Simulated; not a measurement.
(100) slab cut from the bulk of TaRu, 15 Å of vacuum:

```xyz
8
Lattice="3.0563 0.0000 0.0000 0.0000 3.4226 0.0000 0.0000 0.0000 25.6972" Properties=species:S:1:pos:R:3 pbc="T T T"
Ta    1.5282    1.7113    7.5000
Ru    0.0000    0.0000    9.0282
Ta    1.5282    1.7113   10.5563
Ru    0.0000    0.0000   12.0845
Ta    1.5282    1.7113   13.6127
Ru    0.0000    0.0000   15.1408
Ta    1.5282    1.7113   16.6690
Ru    0.0000    0.0000   18.1972
```

Theory: DFT PBE, scalar-relativistic, plane waves, PAW. Plane waves to 420 eV, a k mesh through Γ of 11×10×1 on the computed 8-atom cell and Gaussian smearing (0.10 eV); no spin polarisation. The cell repeats along c with a dipole correction in the vacuum.

This base run converges in 10 iterations with a largest force of 2.716 eV/Å and a work function of 4.00 eV on the top face.

One setting at a time is then changed, some of them on purpose to poor values; changes count from the base run, energies are extrapolated to zero smearing, γ keeps the base's bulk energy, atoms stay where they are, a change of functional drops any dispersion correction, and risky runs are capped at 50 to 100 iterations.

Question: What happens with field of 1.5 V/Å along c?

Answer: It converges in 15 iterations; ΔE (meV/atom) -124.9, largest force (eV/Å) 2.722, largest change of a force (eV/Å) 0.183. The vacuum level falls under the Fermi level and electrons spill into the vacuum, so these numbers aren't the slab's own response.

Question: What happens with functional LDA?

Answer: It converges in 10 iterations; Δφ top (eV) +0.38, largest force (eV/Å) 3.310, largest change of a force (eV/Å) 0.827.

Question: What happens with k mesh 16×15×1?

Answer: It converges in 10 iterations; ΔE (meV/atom) +0.8, Δγ (J/m²) +0.005, Δφ top (eV) +0.02, largest force (eV/Å) 2.708, largest change of a force (eV/Å) 0.020.

Question: What happens with isolated along c?

Answer: It converges in 10 iterations; ΔE (meV/atom) 0.0, Δγ (J/m²) 0.000, Δφ top (eV) 0.00, largest force (eV/Å) 2.716, largest change of a force (eV/Å) 0.000.

Question: What happens with occupations fermi-dirac 0.3 eV?

Answer: It converges in 9 iterations; ΔE (meV/atom) -2.3, Δγ (J/m²) -0.014, Δφ top (eV) +0.25, largest force (eV/Å) 2.356, largest change of a force (eV/Å) 0.522.

Spin-orbit coupling is left out, which matters for the bands of heavy elements. In some of the runs (field 1.5, field 4.0, cutoff 200) charge leaks into the vacuum, so their work functions can be off.

Cost: 9 runs of about 16 core-minutes in all, on Intel Xeon Processor @ 2.70GHz (shared hosts).